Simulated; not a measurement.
**CsPbF3: the gap against volume**

CsPbF3, Pm-3m, a = 4.905 Å. The structure is a COD entry; whether it is the stable form wasn't checked. The program: PBE, PAW, 420 eV, Γ-centred 6×6×6 mesh on 5 atoms, Gaussian smearing 0.02 eV; no spin polarisation. Symmetry fixes shape and atoms, so the cell is only scaled; x = ln(V/V0) with V0 = 23.608 Å³/atom. The gap is read at the mesh points alone.

| x | gap y (eV) |
| --- | --- |
| -0.1278 | 2.384 |
| -0.0943 | 2.555 |
| -0.0619 | 2.706 |
| -0.0305 | 2.842 |
| 0.0000 | 2.962 |
| 0.0296 | 3.067 |
| 0.0583 | 3.161 |
| 0.0953 | ? |

Task: Fit a straight line to the other rows, give the volume deformation potential of the gap and its pressure coefficient, and predict the missing gap. B0 = 38.9 GPa.

Result: Means x = -0.03237, y = 2.8110; Σ(Δx)² = 0.02693, ΣΔxΔy = 0.1122; the slope is their ratio. y = 2.9459 + 4.1686 x. The slope is the deformation potential a = dE_g/d ln V = 4.17 eV, and dE_g/dP = −a/B0 = -107 meV/GPa. With a term in x² added, the coefficient of x becomes 3.757, 10 % less, which shows how far this figure hangs on the form. At x = 0.0953 the fit asked for gives 3.343 eV. The run gave 3.267 eV, so the fit is 0.076 eV too high, 8.6 % of the span of the series, against an rms of 0.020 eV on the fitted rows. The row lies outside the fitted range. With a term in x² added, a fit to the same known rows predicts 3.266 eV, so most of the miss is curvature that the known rows already hold.

Spin-orbit coupling is left out, which matters for the bands of heavy elements.

Symmetry holds off the tilts and polar distortions that many cubic perovskites undergo.

Wall times with 5 atoms in the input, where recorded: PBE single point (7 runs), 3.2 to 4.1 s each; PBE cell relaxation, 10 s. They ran on one thread of Arm Neoverse V1. Launch command: `dft run input.yaml --threads 1 --pin off --max-ram 2560MiB --backend cpu --events-out ev --progress --plain --runs-dir out`. This isn't a like-for-like benchmark. The hosts were shared with other jobs. The program was a development build.
